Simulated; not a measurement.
**Calculated electric field gradients for CdIn2SeS3**

The cell is a Materials Project structure (computed, not necessarily an observed phase).

```cif
data_CdIn2SeS3
_symmetry_space_group_name_H-M 'Imm2'
_symmetry_Int_Tables_number 44
_cell_length_a 7.8785
_cell_length_b 7.9353
_cell_length_c 11.1809
_cell_angle_alpha 90.000
_cell_angle_beta 90.000
_cell_angle_gamma 90.000
loop_
_atom_site_label
_atom_site_type_symbol
_atom_site_symmetry_multiplicity
_atom_site_Wyckoff_symbol
_atom_site_fract_x
_atom_site_fract_y
_atom_site_fract_z
Cd1 Cd 2 b 0.0000 0.5000 0.1164
Cd2 Cd 2 a 0.0000 0.0000 0.8765
In3 In 4 d 0.5000 0.2497 0.0035
In5 In 4 c 0.2561 0.0000 0.2501
Se Se 4 d 0.0000 0.2336 0.2587
S9 S 4 c 0.2714 0.5000 0.9898
S11 S 4 d 0.5000 0.7690 0.2407
S13 S 4 c 0.7291 0.0000 0.0107
```

One atom of each set is listed; the run and its k-mesh use a cell of 14 atoms with edges of 7.91, 7.91, 7.91 Å.

Computed with an electronic-structure code: DFT, r2SCAN, plane waves and PAW, scalar-relativistic, 500 eV cutoff, Γ-centred 5×5×5 k-points, Fermi–Dirac smearing 0.02 eV.

C_Q = eQV_zz/h, which is 24.18 MHz for Q = 1 b and V_zz = 10²¹ V/m²; η = (V_xx − V_yy)/V_zz.

¹¹³In: I = 9/2, Q = 761.0 mb; 33S: I = 3/2, Q = -69.40 mb. Nuclear quadrupole moments: year-2017 set (Pyykkö).

```
site  atoms                         first shell  V_zz (10²¹ V/m²)     η  C_Q (MHz)
 Cd1      1       2 S at 2.56 Å, 2 Se at 2.65 Å             -1.52  0.89          –
 Cd2      1                  4 S at 2.61–2.62 Å             -0.77  0.98          –
 In3      2  5 S at 2.66–2.69 Å, 1 Se at 2.74 Å             -2.12  0.67      -39.1
 In5      2  4 S at 2.66–2.69 Å, 2 Se at 2.74 Å              1.86  0.84       34.2
  Se      2      1 Cd at 2.65 Å, 3 In at 2.74 Å              4.17  0.15          –
  S9      2      1 Cd at 2.56 Å, 3 In at 2.69 Å              1.71  0.05      -2.87
 S11      2      1 Cd at 2.62 Å, 3 In at 2.66 Å              2.48  0.56      -4.17
 S13      2      1 Cd at 2.61 Å, 3 In at 2.68 Å              2.97  0.44      -4.98
```

At Se and S9 V_zz points along its shortest bond, to Cd (within 12°) in each case. At S11 and S13 V_zz points along its one bond to Cd (within 4°) in each case.

Cd, Se have no stable isotope with a ground-state quadrupole moment in the table, so no C_Q is given.

Without spin–orbit coupling (the program notes it for Cd and In) the gradients can shift by some per cent, and by up to a factor of two, as the program warns. Where η is near 1 the sign of V_zz means little.

The run behind this (14 atoms in its input) took 2.2 min on one thread of Intel Xeon 6975P-C (Granite Rapids). Launch command: `dft run input.yaml --threads 1 --pin off --max-ram 2560MiB --backend cpu --events-out ev --progress --plain --runs-dir out`. The host was shared with other jobs. The program was a development build.
